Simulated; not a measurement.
RuPbO3 under changes of volume

One of the cells (12.801 Å³/atom); the others are scaled copies at fixed shape and fractional positions:

```
CELL_PARAMETERS angstrom
4.00014 0.00000 0.00000
0.00000 4.00014 0.00000
0.00000 0.00000 4.00014
ATOMIC_POSITIONS crystal
Pb 0.50000 0.50000 0.50000
Ru 0.00000 0.00000 0.00000
O 0.50000 0.00000 0.00000
O 0.00000 0.50000 0.00000
O 0.00000 0.00000 0.50000
```

The cell comes from a database or a generator and needn't be the stable form of this composition.

```yaml
Program: an electronic-structure code
Functional: PBE
Potentials_or_basis: built-in PAW
Cutoff: "420 eV (not typed: the program's choice for these potentials)"
k_mesh: 7 × 7 × 7
Occupations: fermi-dirac, width 0.05 eV
Spin: no spin polarisation
```

```tsv
volume (Å³/atom)	energy over the lowest point (meV/atom)	pressure (GPa)
12.033	14.52	9.0
12.289	3.95	4.6
12.545	0.00	0.7
12.801	?	?
13.057	8.50	-5.7
13.313	19.77	-8.3
13.569	35.01	-10.8
```

**Question.** What does the run at 12.801 Å³/atom give?

**Answer.** Energy over the lowest point 1.69 meV/atom; pressure -2.6 GPa.

Worked out: A Birch-Murnaghan fit of order 3 (a polynomial in V^(-2/3)) to the other rows has its minimum at 12.59 Å³/atom with B0 = V·E''(V) = 173 GPa and B' = 5.1. It gives 1.70 meV/atom at 12.801 Å³/atom, against the run's 1.69, and -dE/dV = -2.7 GPa, against -2.6.

Energies are extrapolated to zero smearing.

Time and hardware: 7 timed runs behind this (PBE single point; inputs of 5 atoms) took 5.4 to 8.8 s of wall time each (median 7.7 s), on 2 threads of Intel Xeon at 2.5 GHz (Skylake/Cascade Lake). Launch command: `dft run input.yaml --threads 2 --pin off --max-ram 5120MiB --backend cpu --events-out ev --progress --plain --runs-dir out`. The hosts were shared, so the times are rough. The program was a development build.
